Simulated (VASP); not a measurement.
Wanted: the native input for a VASP 6.6.1 run.

| Item | Value |
| --- | --- |
| Task | single point |
| Functional | PBE |
| Potentials or basis | VASP PAW PBE potentials, release 64 (Mg, Te) |
| Cutoff | 520 eV |
| k mesh | 12 × 12 × 12 |
| Occupations | gaussian, width 0.05 eV |
| Spin | no spin polarisation |
| Dipole correction | no |
| Further INCAR settings | ALGO = Normal; EDIFF = 1e-07; NBANDS = 11 |

The structure of MgTe lies in POSCAR:

```
MgTe
1.0
    0.0000000000      3.0561683826      2.8116749120
    3.0561683826      0.0000000000      2.8116749120
    3.0561683826      3.0561683826      0.0000000000
Mg Te
1 1
Direct
    0.0000000000      0.0000000000      0.0000000000
    0.5000000000      0.5000000000      0.5000000000
```

The cell comes from a database or a generator and needn't be the stable form of this composition.

One way to write it, as run:

INCAR

```
SYSTEM = MgTe
PREC     = Accurate       ! precision mode
ENCUT    = 520            ! plane-wave cutoff, eV
EDIFF    = 1E-7           ! SCF threshold, eV
ISMEAR   = 0              ! smearing method
SIGMA    = 0.05           ! smearing width, eV
LREAL    = .FALSE.        ! projectors in reciprocal space
LASPH    = .TRUE.         ! aspherical terms in the spheres
NELM     = 100            ! most SCF steps
ALGO     = Normal         ! electronic algorithm
ISIF     = 2              ! what is computed and relaxed
LWAVE    = .FALSE.        ! write WAVECAR
LCHARG   = .FALSE.        ! write CHGCAR
GGA      = PE             ! functional
NBANDS   = 11             ! bands
```

KPOINTS

```
regular mesh
0
G
  12 12 12
  0 0 0
```

Potentials or basis: VASP PAW PBE potentials, release 64 (Mg, Te).

The run is started by

```console
$ cat potpaw_PBE.64/Mg/POTCAR potpaw_PBE.64/Te/POTCAR > POTCAR
$ mpirun -np 1 vasp_std > vasp.out
```

It gave:

```json
{
 "Pressure": "1.4 GPa",
 "Band gap on the k mesh": "0.06 eV, indirect (least direct gap 1.95 eV)"
}
```

Caveat: spin-orbit coupling is left out, which moves the levels of the heavy elements.

Wall time 38 s on 1 thread of Intel(R) Xeon(R) Platinum 8559C (Emerald Rapids), with other jobs on the host, peak memory 0.25 GiB.
